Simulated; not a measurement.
Runs of the program on HfN. It takes space group Fm-3m (No. 225, cubic). The conventional cell has a = 4.512 Å, b = 4.512 Å, c = 4.512 Å, α = 90.00°, β = 90.00°, γ = 90.00°. Hf (site symmetry m-3m) is surrounded by 6 N at 2.26 Å. N (site symmetry m-3m) is surrounded by 6 Hf at 2.26 Å.

| task | level | potentials or basis | spin | cell | k mesh | cutoff (eV) | smearing | optics k mesh | broadening | basis error allowed | mesh quality | gap on the mesh (eV) | pressure (GPa) |
| --- | --- | --- | --- | --- | --- | --- | --- | --- | --- | --- | --- | --- | --- |
| single point | PBE | all-electron LAPW, scalar-relativistic | off | as given | 4 × 4 × 4 | 302 | fermi-dirac 0.04 eV | - | - | 0.003 eV/atom | coarse | none | 7.0 |
| single point | PBE | all-electron LAPW, relativistic spinors | SOC, no magnetisation | as given | 8 × 8 × 8 | 371 | fermi-dirac 0.1 eV | - | - | 0.0005 eV/atom | coarse | none | (a) |
| optical spectrum | Slater exchange only | all-electron LAPW, scalar-relativistic | off | as given | 10 × 10 × 10 | 316 | fermi-dirac 0.05 eV | 15 × 15 × 15 | 0.2 eV | 0.002 eV/atom | not flagged | none | - |
| relaxation of cell and atoms | r2SCAN | all-electron LAPW, scalar-relativistic | collinear, random start | relaxed from: volume scaled by 0.88 | 10 × 10 × 10 | - | fermi-dirac 0.05 eV | - | - | 0.002 eV/atom | not flagged | - | 0.0 |
| single point | PBE | all-electron LAPW, scalar-relativistic | off | as given | 6 × 6 × 6 | 302 | fermi-dirac 0.02 eV | - | - | 0.003 eV/atom | coarse | none | 6.5 |

Task: Fill in the values left out.

Result: (a) 6.6.

Caveats: some runs use coarse meshes; the k mesh is thin for a metal, which can move the energy by tens of meV per atom (some runs); local fields are left out (some runs); spectra need much finer meshes, so this one isn't converged (some runs); independent-particle spectra lack excitons (some runs); the intraband (Drude) part of a metal's response may be missing (some runs); the starting moments weren't kept (some runs).

A k mesh can miss the band edges, and rows without SOC leave out spin-orbit coupling on Hf.

A gap of «none» marks a metal or a gap under the smearing width.

Cost: 5 timed runs behind this (inputs of 2 atoms) needed 2.2 to 95 s of wall time each (median 70 s), on one thread of Intel Xeon 6975P-C (Granite Rapids) or Intel Xeon Platinum 8259CL (Skylake/Cascade Lake). Of these: PBE single point (2 runs), 2.2 to 3.1 s each; PBE single point with spin-orbit coupling, 70 s; r2SCAN cell relaxation, 95 s. Launch command: `dft run input.yaml --threads 1 --pin off --max-ram 2560MiB --backend cpu --events-out ev --progress --plain --runs-dir out`. This isn't a like-for-like benchmark. The hosts were shared, so the times are rough. The program was a development build.
